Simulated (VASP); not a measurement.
Wanted: the native input for a VASP 6.6.1 run.

```yaml
Task: G0W0 low-scaling quasiparticle levels
Functional: PBE
Potentials_or_basis: VASP PAW PBE potentials, release 64 (Y_sv_GW, N_GW)
Cutoff: 450 eV
k_mesh: 3 × 3 × 3
Occupations: gaussian, width 0.01 eV
Spin: no spin polarisation
Cutoff_of_the_response_function: 100
Frequency_points: 12
Empty_bands: 84
GW_scheme: G0W0 low-scaling
GW_iterations: 1
Further_INCAR_settings: ALGO = EVGW0R; EDIFF = 1e-08; NBANDS = 92
```

The system is YN.

```xyz
2
Lattice="0.0000 2.6480 2.6480 2.6480 0.0000 2.6480 2.6480 2.6480 0.0000" Properties=species:S:1:pos:R:3 pbc="T T T"
Y     0.0000    0.0000    0.0000
N     1.3240    1.3240    1.3240
```

The cell comes from a database or a generator and needn't be the stable form of this composition.

One way to write it, as run:

POSCAR

```
YN
1.0
    0.0000000000      2.6479930000      2.6479930000
    2.6479930000      0.0000000000      2.6479930000
    2.6479930000      2.6479930000      0.0000000000
Y N
1 1
Direct
    0.0000000000      0.0000000000      0.0000000000
    0.2500000000      0.2500000000      0.2500000000
```

INCAR.step1

```
  PREC = Accurate
  ENCUT = 450
  EDIFF = 1E-8
  ISMEAR = 0
  SIGMA = 0.01
  LREAL = False
  LASPH = True
  NELM = 100
  ALGO = Normal
  LWAVE = True
  LCHARG = False
  GGA = PE
```

INCAR.step2

```
  PREC = Accurate
  ENCUT = 450
  EDIFF = 1E-8
  ISMEAR = 0
  SIGMA = 0.01
  LREAL = False
  LASPH = True
  NELM = 1
  ALGO = Exact
  LWAVE = True
  LCHARG = False
  GGA = PE
  NBANDS = 92
  LOPTICS = True
  ISTART = 1
```

INCAR.step3

```
  PREC = Accurate
  ENCUT = 450
  EDIFF = 1E-8
  ISMEAR = 0
  SIGMA = 0.01
  LREAL = False
  LASPH = True
  ALGO = EVGW0R
  LWAVE = False
  LCHARG = False
  GGA = PE
  NELMGW = 1
  NBANDS = 92
  ENCUTGW = 100
  NOMEGA = 12
  PRECFOCK = Fast
  ISTART = 1
  NBANDSGW = 16
```

KPOINTS

```
regular mesh
0
Gamma
  3 3 3
```

Potentials or basis: VASP PAW PBE potentials, release 64 (Y_sv_GW, N_GW).

The run is started by

```sh
$ cat potpaw_PBE.64/Y_sv_GW/POTCAR potpaw_PBE.64/N_GW/POTCAR > POTCAR
$ cp INCAR.step1 INCAR
$ mpirun -np 1 vasp_std > vasp.out
$ cp INCAR.step2 INCAR
$ mpirun -np 1 vasp_std > vasp.out
$ cp INCAR.step3 INCAR
$ mpirun -np 1 vasp_std > vasp.out
```

It gave:

* Band gap on the k mesh, mean-field level: 2.51 eV, indirect (least direct gap 3.06 eV)
* Quasiparticle gap: 2.83 eV
* Least direct quasiparticle gap: 3.59 eV
* RPA correlation energy: -9.924 eV/atom
* RPA correlation energy per cell: -19.849 eV

Caveat: the k mesh is coarse (spacing up to 0.68 Å⁻¹), so the values aren't converged; bands, screening cutoff and mesh are small and nothing is extrapolated, so the quasiparticle values aren't converged; an odd mesh through Γ misses points on the zone boundary, where band edges often lie.

Wall time 11 min on 1 thread of Intel(R) Xeon(R) Platinum 8488C (Sapphire Rapids) (shared host), peak memory 3.8 GiB.
